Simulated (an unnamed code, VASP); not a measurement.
# GaP: VASP beside the unnamed code

```
Ga P
1.0
     4.25174    0.00000    0.00000
     0.00000    4.25174    0.00000
     0.00000    0.00000    4.28585
Ga P
2 2
Direct
  0.50000 0.50000 0.00000
  0.00000 0.00000 0.00000
  0.50000 0.00000 0.39391
  0.00000 0.50000 0.60609
```

Alike in both runs: task single point; functional PBE; k mesh 4 × 4 × 4; occupations gaussian, width 0.1 eV; no spin polarisation.

|  | VASP | unnamed code |
| --- | --- | --- |
| version | VASP 6.6.1 | unnamed code |
| potentials or method | VASP PAW PBE potentials, release 64 (Ga_d, P) | scalar-relativistic, plane waves, PAW |
| plane-wave cutoff (eV) | 520 | 420 |
| valence electrons in the cell | 36 | 36 |

|  | VASP | unnamed code | unnamed code less VASP |
| --- | --- | --- | --- |
| gap on the k mesh at the Fermi level (eV) | none | none | - |
| pressure (GPa) | -6.9 | -6.9 | -0.08 |
| largest component of the traceless stress (GPa) | 3.69 | 3.68 | -0.006 |
| rms of the force components (eV/Å) | 0.708 | 0.708 | -0.0002 |

Atom by atom the forces differ by 0.000 eV/Å (rms over components). A gap of «none» marks a metal or a gap that the smearing closes.

Caveats: the k mesh is coarse (spacing up to 0.37 Å⁻¹), so the values aren't converged; forces of over 1 eV/Å show positions far from the minimum, so gaps and moduli don't describe the material at rest.

Time and hardware:

|  | VASP | unnamed code |
| --- | --- | --- |
| wall time | not given | 1.5 s |
| run on | 1 core | 1 thread |
| processor | AMD EPYC 7R43 (Zen 3) | Intel Xeon 6975P-C (Granite Rapids) |
| launch command | `mpirun -np 1 vasp_std > vasp.out` | `dft run input.yaml --threads 1 --pin off --max-ram 2560MiB --backend cpu --events-out ev --progress --plain --runs-dir out` |

Each time is that of a single run on a host shared with other jobs, which can slow it. A time includes anything else that the run computed. The unnamed code was a development build.
